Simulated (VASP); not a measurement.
Te2Pd:

```xyz
3
Lattice="4.0365 0.0000 0.0000 -2.0183 3.4957 0.0000 0.0000 0.0000 5.1262" Properties=species:S:1:pos:R:3 pbc="T T T"
Te    0.0000    2.3305    1.2815
Te    2.0183    1.1652    3.8446
Pd    0.0000    0.0000    0.0000
```

| Property | Result |
| --- | --- |
| Program | VASP 6.6.1 |
| Task | relaxation of cell and atoms |
| Functional | PBEsol |
| Dispersion | D3(BJ) |
| Potentials or basis | VASP PAW PBE potentials, release 64 (Te, Pd) |
| Cutoff | 520 eV |
| k mesh | 3 × 3 × 1 |
| Occupations | gaussian, width 0.02 eV |
| Spin | no spin polarisation |

At the start: pressure -0.7 GPa; volume 24.11 Å³/atom.

Q: Where does the relaxation end?

A: Over 16 steps the energy falls by 205.7 meV/atom and the volume is 22.65 Å³/atom (-6.1 %); space group P-3m1 (No. 164, to 0.05 Å).

Step by step:
| step | energy change (eV) | largest force (eV/Å) | pressure (GPa) | volume (Å³) |
| --- | --- | --- | --- | --- |
| 1 | 0.0000 | 1.2749 | -0.73 | 72.33 |
| 2 | -0.5345 | 0.6122 | -1.12 | 70.77 |
| 3 | -0.5769 | 0.4879 | -0.88 | 70.01 |
| 4 | -0.5773 | 0.4811 | -0.85 | 69.95 |
| 5 | -0.6054 | 0.3437 | 0.28 | 68.56 |
| 6 | -0.6124 | 0.2010 | 1.36 | 67.44 |
| 7 | -0.6037 | 0.3400 | -1.99 | 68.80 |
| 8 | -0.6167 | 0.0033 | 0.07 | 67.92 |
| 9 | -0.6171 | 0.0074 | -0.05 | 68.00 |
| 10 | -0.6171 | 0.0093 | -0.07 | 68.01 |
| 11 | -0.6171 | 0.0162 | 0.08 | 67.92 |
| 12 | -0.6171 | 0.0139 | 0.03 | 67.95 |
| 13 | -0.6172 | 0.0046 | 0.02 | 67.93 |
| 14 | -0.6172 | 0.0020 | 0.01 | 67.93 |
| 15 | -0.6172 | 0.0010 | -0.02 | 67.95 |
| 16 | -0.6172 | 0.0011 | 0.00 | 67.94 |

Final structure:
```
CELL_PARAMETERS angstrom
3.73221 0.00000 0.00000
-1.86611 3.23219 0.00000
0.00000 0.00000 5.63166
ATOMIC_POSITIONS crystal
Te 0.33333 0.66667 0.27741
Te 0.66667 0.33333 0.72259
Pd 0.00000 0.00000 0.00000
```

Caveat: the k mesh is coarse (spacing up to 1.23 Å⁻¹), so the values aren't converged; the PAW data sets were made with another functional, which shifts forces and pressure a little; pairwise dispersion overbinds metals, which lowers pressure and volume.

Cost: the PBEsol+D3(BJ) cell relaxation behind this (3 atoms in its input) needed 18 s of wall time on 4 MPI ranks of AMD EPYC 9R45 (Zen 5). The command was `mpirun -np 4 vasp_std > vasp.out`. The host was shared, so the time is rough.
